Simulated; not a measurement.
# AlGaN2: response to biaxial strain in the a-b plane

One table from this session's results is given with a row withheld; the runs are named, their logs left out.

Computed with an electronic-structure code (DFT r2SCAN, scalar-relativistic, plane waves, PAW, unless a step's input says otherwise).

2 further runs of the same task are left out: 2 set aside as unsound or not needed.

## The structure to begin with

Symmetry: P3m1, No. 156, trigonal system. Conventional cell: a = 3.143 Å, b = 3.143 Å, c = 5.093 Å, α = 90.00°, β = 90.00°, γ = 120.00°. Al (site symmetry 3m) is surrounded by 4 N at 1.89 to 1.90 Å. Ga (site symmetry 3m) is surrounded by 4 N at 1.93 to 1.96 Å. N (site symmetry 3m) has 3 Al at 1.90 Å and 1 Ga at 1.96 Å as nearest neighbours. Around N (site symmetry 3m) lie 1 Al at 1.89 Å and 3 Ga at 1.93 Å.

As a file:

```cif
data_structure
_symmetry_space_group_name_H-M 'P3m1'
_symmetry_Int_Tables_number 156
_cell_length_a 3.1434
_cell_length_b 3.1434
_cell_length_c 5.0931
_cell_angle_alpha 90.000
_cell_angle_beta 90.000
_cell_angle_gamma 120.000
_cell_volume 43.58
loop_
_atom_site_label
_atom_site_type_symbol
_atom_site_symmetry_multiplicity
_atom_site_Wyckoff_symbol
_atom_site_fract_x
_atom_site_fract_y
_atom_site_fract_z
_atom_site_occupancy
Al1 Al 1 a 0.00000 0.00000 0.99931 1
Ga1 Ga 1 c 0.66667 0.33333 0.49730 1
N1 N 1 c 0.66667 0.33333 0.11220 1
N2 N 1 a 0.00000 0.00000 0.62758 1
```

It goes back to an entry of the Materials Project, which need not be the stable form.

This cell was relaxed beforehand with the same method: volume 10.90 Å³/atom, gap on the mesh 3.39 eV.

Set-up of the first run:

Input file input.yaml:

```yaml
crystal:
  lattice:
    - [3.1433640906, 0.0, 0.0]
    - [-1.5716820453, 2.7222331558, 0.0]
    - [0.0, 0.0, 5.0930501092]
  atoms:
    - { symbol: Al, position: [0.0, 0.0, 0.9993125558] }
    - { symbol: Ga, position: [0.6666666667, 0.3333333333, 0.4973012058] }
    - { symbol: "N", position: [0.6666666667, 0.3333333333, 0.1122040995] }
    - { symbol: "N", position: [0.0, 0.0, 0.6275821489] }
basis:
  ecutwfc: 500
kpoints:
  mp_grid: { grid: [12, 12, 6] }
hamiltonian:
  xc: r2scan
scf:
  occupations: { method: gaussian, width: 0.02 }
output:
  forces: true
  stress: true
  eigenvalues: true
```

On the command line:

```
> dft run input.yaml --threads 1 --pin off --max-ram 2560MiB --backend cpu --events-out ev --progress --plain --runs-dir out
```

Among the steps run: Zero strain; The gap over the whole zone; The cell strained by -2.0 %; Seeking the band edges at -2.0 %; Strain +2.0 %; Seeking the band edges at +2.0 %; The cell strained by -4.0 %; Band edges over the zone at -4.0 %; At +4.0 %; Band edges over the zone at +4.0 %; At -6.0 %; The gap over the whole zone at -6.0 %; Strain +6.0 %; Band edges over the zone at +6.0 %.

One of the session's tables, all rows but one given; the rest of the session is left out.

Lengths are those of the vectors of the cell that was run; stresses in GPa:

| strain (%) | ΔE (meV/atom) | a (Å) | b (Å) | c (Å) |
| --- | --- | --- | --- | --- |
| -6.0 | 131.2 | 2.955 | 2.955 | 5.239 |
| -4.0 | 56.0 | 3.018 | 3.018 | 5.191 |
| -2.0 | 13.4 | 3.080 | 3.080 | 5.142 |
| +0.0 | 0.0 | 3.143 | 3.143 | 5.093 |
| +2.0 | 12.3 | 3.206 | 3.206 | 5.043 |
| +4.0 | ? | ? | ? | ? |
| +6.0 | 100.4 | 3.332 | 3.332 | 4.934 |

Estimate the missing values for strain (%) = +4.0.

Worked estimate for «ΔE (meV/atom)». A straight line through the neighbours (2.0, 12.3) and (6.0, 100.4) gives 12.3 + (100.4 − 12.3) × (4.0 − 2.0) / (6.0 − 2.0) = 56.4; a parabola fitted to 3 rows on both sides gives 45.8.

**Answer.** ΔE (meV/atom): 46.9; a (Å): 3.269; b (Å): 3.269; c (Å): 4.990. In «ΔE (meV/atom)» the line misses by +9.5 and the parabola by -1.1.

ΔE is over the unstrained cell. Stress in GPa, positive in compression, on the Cartesian axes of the input.

Time and hardware: 15 timed runs behind this (inputs of 4 atoms) took 16 s to 2 min of wall time each (median 29 s), on one thread of Arm Neoverse V1 or Intel Xeon Platinum 8488C (Sapphire Rapids). Among them: r2SCAN single point, 16 s; r2SCAN cell relaxation (7 runs), 38 s to 2 min each. This isn't a like-for-like benchmark. The hosts were shared with other jobs. The program was a development build.
